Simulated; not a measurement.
## TiTeSe: relaxation of cell and atoms with PBEsol

The system is TiTeSe.

```xyz
3
Lattice="3.6851 0.0000 0.0000 -1.8426 3.1914 0.0000 0.0000 0.0000 6.6348" Properties=species:S:1:pos:R:3 pbc="T T T"
Te    1.8426    1.0638    1.6698
Se    0.0000    2.1276    5.1062
Ti    0.0000    0.0000    6.4935
```

The cell comes from a database or a generator and needn't be the stable form of this composition.

| Quantity | Value |
| --- | --- |
| Program | unnamed code |
| Task | relaxation of cell and atoms |
| Functional | PBEsol |
| Potentials or basis | all-electron LAPW, scalar-relativistic |
| Basis error allowed | 0.002 eV/atom |
| k mesh | 8 × 8 × 4 |
| Occupations | fermi-dirac, width 0.05 eV |
| Spin | no spin polarisation |
| Target pressure | 20 GPa |

```json
{
  "Relaxed volume": "18.08 Å³/atom",
  "Relaxed cell": "a = 3.314 Å, b = 3.314 Å, c = 5.700 Å, α = 90.00°, β = 90.00°, γ = 120.00°",
  "Space group after relaxing (to 0.05 Å)": "P3m1 (No. 156)",
  "Energy change on relaxing (the enthalpy is what falls)": "+219.5 meV/atom",
  "Ionic steps": "8",
  "Pressure after relaxing": "20.0 GPa"
}
```

Forces on the atoms (eV/Å):
```
Te   0.000  0.000  0.000
Se   0.000  0.000  0.003
Ti   0.000  0.000 -0.002
```

The path:
```csv
step,energy change (eV),largest force (eV/Å),volume (Å³)
1,0.0000,0.1038,78.03
2,0.0506,1.1029,67.46
3,0.2885,0.9282,58.83
4,0.7693,0.5970,53.45
5,0.6545,0.1590,54.27
6,0.6481,0.0470,54.31
7,0.6587,0.0030,54.23
8,0.6586,0.0029,54.23
```

Final structure:
```
Te Se Ti
1.0
     3.31436    0.00000    0.00000
    -1.65718    2.87032    0.00000
     0.00000    0.00000    5.70024
Te Se Ti
1 1 1
Direct
  0.66667 0.33333 0.30131
  0.33333 0.66667 0.71681
  0.00000 0.00000 0.98188
```

Run time: 99 s on 2 threads of Arm Neoverse V2, on a shared host, peak memory 0.41 GiB.

Caveat: the volume moved by over 15 %; this functional lacks dispersion, which binds the layers, so the pressure and a relaxed spacing across them are unreliable. The run has no spin-orbit coupling, so splittings on Te are missing.
